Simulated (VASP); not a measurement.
# AlGaN2 in VASP: one cell, several levels of theory

What does VASP give for AlGaN2 built on the database structure prototype, under +4.9 % equal strain in all directions, the cell held fixed? Runs: PBE, r2SCAN.

The runs shown are made with VASP 6.6.1. PAW datasets, plane waves. No spin polarisation and no zero-point or thermal motion.

## 1. The structure to begin with

The cell comes from an earlier relaxation with r2SCAN in another program, then strained, with the atoms relaxed again.

The symmetry is P-4m2 (No. 115, tetragonal); a = 3.291 Å, c = 4.638 Å in the conventional setting, 12.56 Å³ an atom. Around Al lie 4 N at 1.98 Å; around Ga lie 4 N at 2.04 Å; around N lie 2 Al at 1.98 Å and 2 Ga at 2.04 Å.

The structure in full:

Space group P-4m2 (No. 115). a = 3.291 Å, b = 3.291 Å, c = 4.638 Å, α = 90.00°, β = 90.00°, γ = 90.00°
```tsv
atom	site	symmetry	x	y	z
Al	1c	-4m2	0.5000	0.5000	0.5000
Ga	1a	-4m2	0.0000	0.0000	0.0000
N	2g	2mm.	0.5000	0.0000	0.7389
```

## 2. PBE

INCAR reads:

```
ENCUT = 520.000000
SIGMA = 0.020000
EDIFF = 1.00e-07
GGA = PE
PREC = Accurate
IBRION = -1
ISIF = 2
ISMEAR = -1
NBANDS = 21
NELM = 120
NSW = 0
LASPH = .TRUE.
LCHARG = .FALSE.
LWAVE = .FALSE.
LREAL = .FALSE.
```

KPOINTS reads:

```
KPOINTS created by Atomic Simulation Environment
0
Gamma
8 8 6
0 0 0
```

KPOINTS_OPT reads:

```
special points
6
Reciprocal
0.0000000000 0.0000000000 0.0000000000 1
0.0000000000 0.5000000000 0.0000000000 1
0.5000000000 0.5000000000 0.0000000000 1
0.0000000000 0.0000000000 0.5000000000 1
0.0000000000 0.5000000000 0.5000000000 1
0.5000000000 0.5000000000 0.5000000000 1
```

POSCAR reads:

```
Al Ga N
 1.0000000000000000
     3.2909988873999998    0.0000000000000000    0.0000000000000000
     0.0000000000000000    3.2909988873999998    0.0000000000000000
     0.0000000000000000    0.0000000000000000    4.6376654479999999
 Al  Ga  N
   1   1   2
Cartesian
  1.6454994436999997  1.6454994436999997  2.3188327240000000
  0.0000000000000000 -0.0000000000000000 -0.0000000000000000
  1.6454994436999997  0.0000000000000000  3.4268759948265397
 -0.0000000000000000  1.6454994436999997  1.2107894531734595
```

The run uses the recommended PBE PAW datasets (26 valence electrons a neutral cell).

Launch:

```
> mpirun -np 1 vasp_std
```

Printed to the terminal (iteration lines stand in OSZICAR):

```text
POSCAR found type information on POSCAR AlGaN
 POSCAR found :  3 types and       4 ions
 LDA part: xc-table for (Slater+PW92), standard interpolation
 POSCAR, INCAR and KPOINTS ok, starting setup
 FFT: planning ... GRIDC
 FFT: planning ... GRID_SOFT
 FFT: planning ... GRID
 WAVECAR not read
 entering main loop
 Start KPOINTS_OPT (optional k-point list driver)
k-point batch [1-6\6]
```

OSZICAR:

```text
N       E                     dE             d eps       ncg     rms          rms(c)
DAV:   1     0.174450712345E+03    0.17445E+03   -0.12869E+04  2760   0.172E+03
DAV:   2    -0.869040754990E+01   -0.18314E+03   -0.17123E+03  2832   0.405E+02
DAV:   3    -0.300777106179E+02   -0.21387E+02   -0.21121E+02  2949   0.108E+02
DAV:   4    -0.307187056670E+02   -0.64100E+00   -0.63968E+00  3015   0.205E+01
DAV:   5    -0.307334345044E+02   -0.14729E-01   -0.14728E-01  2924   0.290E+00    0.109E+01
DAV:   6    -0.266641620081E+02    0.40693E+01   -0.14647E+01  3906   0.439E+01    0.382E+00
DAV:   7    -0.267025810009E+02   -0.38419E-01   -0.91670E-01  2570   0.907E+00    0.269E+00
DAV:   8    -0.267082371029E+02   -0.56561E-02   -0.25570E-01  3090   0.485E+00    0.151E+00
DAV:   9    -0.266853853611E+02    0.22852E-01   -0.53249E-02  3448   0.327E+00    0.618E-01
DAV:  10    -0.266852384914E+02    0.14687E-03   -0.84089E-03  2876   0.591E-01    0.195E-01
DAV:  11    -0.266853551171E+02   -0.11663E-03   -0.10520E-03  3602   0.415E-01    0.309E-02
DAV:  12    -0.266853755195E+02   -0.20402E-04   -0.12660E-04  2790   0.882E-02    0.331E-02
DAV:  13    -0.266853776703E+02   -0.21508E-05   -0.14487E-05  3039   0.445E-02    0.104E-02
DAV:  14    -0.266853779134E+02   -0.24309E-06   -0.25846E-06  2987   0.128E-02    0.566E-03
DAV:  15    -0.266853776730E+02    0.24048E-06   -0.23493E-07  2712   0.430E-03    0.577E-04
DAV:  16    -0.266853776805E+02   -0.75743E-08   -0.23891E-08  1460   0.134E-03
   1 F= -.26685378E+02 E0= -.26685378E+02  d E =-.609626E-11
       N       E                     dE             ncg
DAV:   1     0.270348224337E+04   -0.36904E+04      268
DAV:   2     0.167139009959E+04   -0.10321E+04      270
DAV:   3     0.154594611204E+04   -0.12544E+03      287
DAV:   4     0.154175607009E+04   -0.41900E+01      319
DAV:   5     0.154167660296E+04   -0.79467E-01      296
DAV:   6     0.154167360617E+04   -0.29968E-02      367
DAV:   7     0.154167358616E+04   -0.20009E-04      319
DAV:   8     0.154167358574E+04   -0.41811E-06      359
DAV:   9     0.154167358574E+04   -0.26630E-08      213
```

The lines after F= are the extra pass for the points of KPOINTS_OPT, at fixed density; their E is not a total energy.

Parts of OUTCAR:

```text
k-points           NKPTS =     60   k-points in BZ     NKDIM =     60   number of bands    NBANDS=     21

   NELECT =      26.0000    total number of electrons

   dimension x,y,z NGX =    24 NGY =   24 NGZ =   36
   dimension x,y,z NGXF=    48 NGYF=   48 NGZF=   72

  energy-cutoff  :      520.00
  volume of cell :       50.23
      direct lattice vectors                 reciprocal lattice vectors
     3.290998887  0.000000000  0.000000000     0.303859112  0.000000000  0.000000000
     0.000000000  3.290998887  0.000000000     0.000000000  0.303859112  0.000000000
     0.000000000  0.000000000  4.637665448     0.000000000  0.000000000  0.215625730

 k-points in reciprocal lattice and weights: KPOINTS created by Atomic Simulation Env
   0.00000000  0.00000000  0.00000000       0.003
   0.12500000  0.00000000  0.00000000       0.010
   0.25000000  0.00000000  0.00000000       0.010
   0.37500000  0.00000000  0.00000000       0.010
   0.50000000  0.00000000  0.00000000       0.005
   0.12500000  0.12500000  0.00000000       0.010
   0.25000000  0.12500000  0.00000000       0.021
   0.37500000  0.12500000  0.00000000       0.021
[... 52 more k-points ...]

 E-fermi :   4.7256

 k-point     1 :       0.0000    0.0000    0.0000
  band No.  band energies     occupation
      1     -10.2502      2.00000
      2      -9.4436      2.00000
      3      -8.7493      2.00000
      4      -8.7493      2.00000
      5      -8.7112      2.00000
      6      -8.6251      2.00000
      7      -7.3607      2.00000
      8      -0.7668      2.00000
      9       2.3009      2.00000
     10       2.3009      2.00000
     11       4.1509      2.00000
     12       4.3074      2.00000
     13       4.3074      2.00000
     14       6.1525      0.00000
     15       7.7568      0.00000
     16      11.1007      0.00000
     17      14.5073      0.00000
     18      14.5073      0.00000
     19      14.5980      0.00000
     20      15.7319      0.00000
     21      17.6520      0.00000

 k-point     2 :       0.1250    0.0000    0.0000
  band No.  band energies     occupation
      1     -10.1491      2.00000
      2      -9.4411      2.00000
      3      -8.7478      2.00000
      4      -8.7431      2.00000
      5      -8.6942      2.00000
      6      -8.6320      2.00000
      7      -7.3283      2.00000
      8      -0.6544      2.00000
      9       1.7355      2.00000
     10       2.4066      2.00000
     11       3.3658      2.00000
     12       4.0198      2.00000
     13       4.2821      2.00000
     14       6.9866      0.00000
     15       8.2524      0.00000
     16      11.4749      0.00000
     17      14.1374      0.00000
     18      14.6249      0.00000
     19      14.7462      0.00000
     20      15.5834      0.00000
     21      17.2752      0.00000

 k-point     3 :       0.2500    0.0000    0.0000
  band No.  band energies     occupation
      1      -9.8994      2.00000
      2      -9.4392      2.00000
      3      -8.7441      2.00000
      4      -8.7187      2.00000
      5      -8.6486      2.00000
      6      -8.6030      2.00000
      7      -7.3040      2.00000
      8      -0.4265      2.00000
      9       0.8824      2.00000
     10       1.9739      2.00000
     11       2.7003      2.00000
     12       3.5112      2.00000
     13       4.1844      2.00000
     14       8.1866      0.00000
     15       9.2521      0.00000
     16      11.9284      0.00000
     17      13.6970      0.00000
     18      14.5938      0.00000
     19      14.8911      0.00000
     20      15.0865      0.00000
     21      16.5690      0.00000

 k-point     4 :       0.3750    0.0000    0.0000
  band No.  band energies     occupation
      1      -9.6674      2.00000
      2      -9.4339      2.00000
      3      -8.7403      2.00000
      4      -8.6965      2.00000
      5      -8.6651      2.00000
      6      -8.3296      2.00000
      7      -7.4435      2.00000
      8      -0.4829      2.00000
      9       0.6687      2.00000
     10       1.0792      2.00000
     11       2.6863      2.00000
     12       3.1098      2.00000
     13       3.9729      2.00000
     14       9.3472      0.00000
     15      10.3909      0.00000
     16      11.5994      0.00000
     17      12.9995      0.00000
     18      13.8641      0.00000
     19      14.4772      0.00000
     20      15.0922      0.00000
     21      15.8084      0.00000

 k-point     5 :       0.5000    0.0000    0.0000
  band No.  band energies     occupation
      1      -9.5941      2.00000
      2      -9.4214      2.00000
      3      -8.7387      2.00000
      4      -8.6880      2.00000
      5      -8.6719      2.00000
      6      -8.0009      2.00000
      7      -7.7074      2.00000
      8      -0.5208      2.00000
      9       0.2085      2.00000
     10       1.7547      2.00000
     11       1.7684      2.00000
     12       3.4293      2.00000
     13       3.7357      2.00000
     14      10.1852      0.00000
     15      10.9287      0.00000
     16      11.6436      0.00000
     17      11.8230      0.00000
     18      13.5662      0.00000
     19      14.2312      0.00000
     20      15.2362      0.00000
     21      15.3855      0.00000

 k-point     6 :       0.1250    0.1250    0.0000
  band No.  band energies     occupation
      1     -10.0541      2.00000
      2      -9.4377      2.00000
      3      -8.7605      2.00000
      4      -8.7229      2.00000
      5      -8.6720      2.00000
      6      -8.6374      2.00000
      7      -7.2962      2.00000
      8      -0.5486      2.00000
      9       1.8134      2.00000
     10       1.8908      2.00000
     11       2.9772      2.00000
     12       3.8783      2.00000
     13       3.9776      2.00000
     14       7.5713      0.00000
     15       8.7629      0.00000
     16      11.7515      0.00000
     17      13.6625      0.00000
     18      14.8453      0.00000
     19      14.9957      0.00000
     20      15.4518      0.00000
     21      16.1578      0.00000

 k-point     7 :       0.2500    0.1250    0.0000
  band No.  band energies     occupation
      1      -9.8252      2.00000
      2      -9.4334      2.00000
      3      -8.7567      2.00000
      4      -8.7011      2.00000
      5      -8.6599      2.00000
      6      -8.5529      2.00000
      7      -7.2683      2.00000
      8      -0.3490      2.00000
      9       1.0032      2.00000
     10       1.8593      2.00000
     11       2.1923      2.00000
     12       3.4632      2.00000
     13       3.7667      2.00000
     14       8.5164      0.00000
     15       9.7010      0.00000
     16      11.8654      0.00000
     17      13.3367      0.00000
     18      14.5986      0.00000
     19      14.9416      0.00000
     20      15.3462      0.00000
     21      15.6295      0.00000

 k-point     8 :       0.3750    0.1250    0.0000
  band No.  band energies     occupation
      1      -9.6243      2.00000
      2      -9.4242      2.00000
      3      -8.7471      2.00000
      4      -8.6828      2.00000
      5      -8.6761      2.00000
      6      -8.2575      2.00000
      7      -7.3956      2.00000
      8      -0.4458      2.00000
      9       0.6719      2.00000
     10       1.1689      2.00000
     11       2.5941      2.00000
     12       2.7837      2.00000
     13       3.5620      2.00000
     14       9.4109      0.00000
     15      10.4781      0.00000
     16      11.4483      0.00000
     17      12.7804      0.00000
     18      13.8157      0.00000
     19      14.2417      0.00000
     20      15.6797      0.00000
     21      15.8284      0.00000

 k-point     9 :       0.5000    0.1250    0.0000
  band No.  band energies     occupation
      1      -9.5660      2.00000
      2      -9.4086      2.00000
      3      -8.7433      2.00000
      4      -8.6840      2.00000
      5      -8.6744      2.00000
      6      -7.9159      2.00000
      7      -7.6555      2.00000
      8      -0.5140      2.00000
      9       0.2268      2.00000
     10       1.8318      2.00000
     11       1.8479      2.00000
     12       3.0693      2.00000
     13       3.2831      2.00000
     14      10.1749      0.00000
     15      10.3162      0.00000
     16      11.4830      0.00000
     17      12.3277      0.00000
     18      13.3956      0.00000
     19      13.9964      0.00000
     20      15.7068      0.00000
     21      15.9071      0.00000

[... the tables of k-points 10 to 60 left out ...]

  Total       -5.1755839     -5.1755839     -5.1086693      0.0000000      0.0000000      0.0000000
  in kB     -165.0878272   -165.0878272   -162.9534218      0.0000000      0.0000000      0.0000000
  external PRESSURE =    -164.3763587 kB  Pullay stress =       0.0000000 kB

 POSITION                                       TOTAL-FORCE (eV/Angst)
 -----------------------------------------------------------------------------------
      1.64550      1.64550      2.31883         0.000000      0.000000      0.000000
      0.00000      0.00000      0.00000         0.000000     -0.000000      0.000000
      1.64550      0.00000      3.42688        -0.000000     -0.000000     -0.110651
      0.00000      1.64550      1.21079         0.000000      0.000000      0.110651
 -----------------------------------------------------------------------------------
    total drift:                                0.000000      0.000000     -0.000000

  FREE ENERGIE OF THE ION-ELECTRON SYSTEM (eV)
  ---------------------------------------------------
  free  energy   TOTEN  =       -26.6853776805 eV

  energy  without entropy=      -26.6853776805  energy(sigma->0) =      -26.68537768
```

Run time: 47 s. Hardware: 1 MPI rank of Intel Xeon Platinum 8488C, shared host; peak memory 0.23 GiB.

The levels at the points of KPOINTS_OPT are read from vasprun.xml.

Near the gap, in eV above the top of the last filled band v; c is the band after it:

```csv
point,v−1,v,c,c+1
Γ,0.00,0.00,1.85,3.45
X,-0.88,-0.57,5.88,6.62
M,-1.95,-1.93,3.26,3.26
Z,-0.88,-0.88,4.63,4.67
R,-0.55,-0.48,4.13,5.54
A,-2.73,-2.73,5.87,5.87
```

Gap with PBE: 1.85 eV, direct (Γ). The pressure is -16.44 GPa, and the largest force is 0.111 eV/Å, on atom 3 (N).

(Continued in part 2 of 2.)
